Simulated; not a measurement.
Crystal: ScS.

```
CELL_PARAMETERS angstrom
0.00000 2.58300 2.58300
2.58300 0.00000 2.58300
2.58300 2.58300 0.00000
ATOMIC_POSITIONS crystal
Sc 0.50000 0.50000 0.50000
S 0.00000 0.00000 0.00000
```

Base run:

| Property | Result |
| --- | --- |
| Program | unnamed code |
| Functional | r2SCAN |
| Potentials or basis | built-in PAW |
| Cutoff | 500 eV (not typed: the program's choice for these potentials) |
| k mesh | 9 × 9 × 9 |
| Occupations | gaussian, width 0.05 eV |
| Spin | collinear spin, ferromagnetic start |
| Starting moments | [0.5, 0.0] μB |

Its results: band gap on the k mesh none (metal or under the smearing width); pressure 2.7 GPa.

**Question.** The run is repeated on the same cell with these changes: functional from r2SCAN to PBEsol; cutoff from 500 eV (not typed: the program's choice for these potentials) to 420 eV (not typed: the program's choice for these potentials); spin from collinear spin, ferromagnetic start to no spin polarisation. What comes out?

**Answer.** Band gap on the k mesh none (metal or under the smearing width); pressure -1.3 GPa.

Several settings changed at once, so the effect can't be laid on one alone.

Caveats: the PAW data sets come from PBE, with cores solved anew for the run's functional, which leaves a small shift of forces and pressure; the magnetic or orbital state may not be the lowest (some runs); the starting moments weren't kept (some runs).

Wall-clock times with 2 atoms in the input: PBEsol single point, 0.69 s; r2SCAN single point, 5 s. They ran on 2 threads of Arm Neoverse V1. Launch command: `dft run input.yaml --threads 2 --pin off --max-ram 5632MiB --backend cpu --events-out ev --progress --plain --runs-dir out`. The times give a sense of scale, and aren't a controlled comparison. The hosts were shared, and the program was a development build.
